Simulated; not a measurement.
**NbN: what changed settings do**

The reference input for the program (plane-wave DFT with PAW):

```yaml
crystal:
  lattice:
    - [2.9720477118, 0.0, 0.0]
    - [-1.4860238559, 2.5738688197, 0.0]
    - [0.0, 0.0, 2.89967487]
  atoms:
    - { symbol: Nb, position: [0.66666667, 0.33333333, 0.5] }
    - { symbol: "N", position: [0.33333333, 0.66666667, 0.0] }
basis:
  ecutwfc: 420
kpoints:
  mp_grid: { grid: [6, 6, 6] }
hamiltonian:
  xc: pbe
scf:
  occupations: { method: gaussian, width: 0.1 }
output:
  forces: true
  stress: true
  eigenvalues: true
```

Command:

```bash
dft run input.yaml --threads 1 --pin off --max-ram 1331MiB --backend cpu --events-out ev --progress --plain --runs-dir out
```

The run converges in 6 SCF iterations on 28 irreducible k-points: pressure -4.14 GPa, no gap.

Settings here are deliberately varied, not converged. Each trial's input is given as a difference from the reference's; energies are extrapolated to zero smearing where there is one, and pressure is positive in compression.

Trial 1:

```diff
 kpoints:
-  mp_grid: { grid: [6, 6, 6] }
+  mp_grid: { kspacing: 0.82 }
 hamiltonian:
+  dispersion: mbd
 scf:
-  occupations: { method: gaussian, width: 0.1 }
+  occupations: { method: tetrahedron }
+  mixing: { beta: 0.57, ndim: 20 }
+  initial_density: { chi_scale: 0, normalization: atom }
+  max_iter: 73
```

The program refuses the input:

```text
Error: YAML parse error: error: line 15 column 15: hamiltonian.dispersion: `mbd` is not `none`, `rvv10`, `d3bj`, `d3bjatm`, `d4` or a map `{method: …, s8: …, a1: …, a2_bohr: …}` (numbers without units, a2 in bohr) or `{method: …, functional: …}`
```

Next try, with these keys changed back:

```diff
 hamiltonian:
-  dispersion: mbd
```

The run converges in 7 SCF iterations on 6 irreducible k-points: energy 148 meV per atom above the reference, pressure -0.44 GPa, no gap. It warns that the printed bands weren't solved further after the SCF; that forces and stress under tetrahedra may miss the energy's slope.

Trial 2 (volume scaled):

```diff
 crystal:
   lattice:
-    - [2.9720477118, 0.0, 0.0]
-    - [-1.4860238559, 2.5738688197, 0.0]
-    - [0.0, 0.0, 2.89967487]
+    - [3.2684335319, 0.0, 0.0]
+    - [-1.634216766, 2.8305464692, 0.0]
+    - [0.0, 0.0, 3.1888433484]
 hamiltonian:
+  hubbard: { sites: [{ species: Nb, l: d, u_eff: 3.6 }] }
```

The run converges in 9 SCF iterations on 28 irreducible k-points: pressure -46.62 GPa, no gap. It warns that the count of filled bands differs between k-points. Under a U the state reached may not be the lowest.

Trial 3:

```diff
 basis:
-  ecutwfc: 420
+  ecutwfc: 180
```

The run converges in 6 SCF iterations on 28 irreducible k-points: energy 4.55 eV per atom above the reference, pressure -18.27 GPa (unreliable at so low a cutoff), no gap. It warns that the cutoff lies under the recommended one, 420 eV for these potentials.

Trial 4:

```diff
-basis:
-  ecutwfc: 420
+basis: {}
 hamiltonian:
+  pseudopotentials: { kind: nc }
```

The run converges in 8 SCF iterations on 28 irreducible k-points: at 1240 eV, the cutoff that these potentials take when none is typed, pressure -4.01 GPa, no gap.

Trial 5:

```diff
 basis:
-  ecutwfc: 420
+  ecutwfc: 270
 kpoints:
-  mp_grid: { grid: [6, 6, 6] }
+  mp_grid: { kspacing: 0.45 }
 hamiltonian:
-  xc: pbe
+  xc: lda
+  hubbard: { sites: [{ species: Nb, l: d, u_eff: 3.5 }] }
 scf:
-  occupations: { method: gaussian, width: 0.1 }
+  occupations: { method: methfessel_paxton, width: "0.02 Ry" }
```

The run converges in 8 SCF iterations on 21 irreducible k-points: pressure -15.59 GPa, no gap. It warns that the cutoff lies under the recommended one, 420 eV for these potentials; that the count of filled bands differs between k-points.

Trial 6 (volume scaled):

```diff
 crystal:
   lattice:
-    - [2.9720477118, 0.0, 0.0]
-    - [-1.4860238559, 2.5738688197, 0.0]
-    - [0.0, 0.0, 2.89967487]
+    - [2.6882295477, 0.0, 0.0]
+    - [-1.3441147739, 2.3280750795, 0.0]
+    - [0.0, 0.0, 2.6227680105]
 kpoints:
-  mp_grid: { grid: [6, 6, 6] }
+  mp_grid: { kspacing: 1.1 }
 scf:
-  occupations: { method: gaussian, width: 0.1 }
+  occupations: { method: gaussian, width: 0.017 }
+  convergence: { dr2_threshold: "1e-7 eV" }
```

The run converges in 6 SCF iterations on 6 irreducible k-points: energy 1.37 eV per atom above the reference, pressure 178 GPa, no gap. It warns that the SCF threshold is loose for the stress.

Wall times with 2 atoms in the input, where recorded: PBE single point (5 runs), 1.7 to 9.6 s each; LDA+U single point, 4.3 s; PBE+U single point, 8.6 s. They ran on one thread (processor not recorded). This isn't a like-for-like benchmark. The program was a development build.
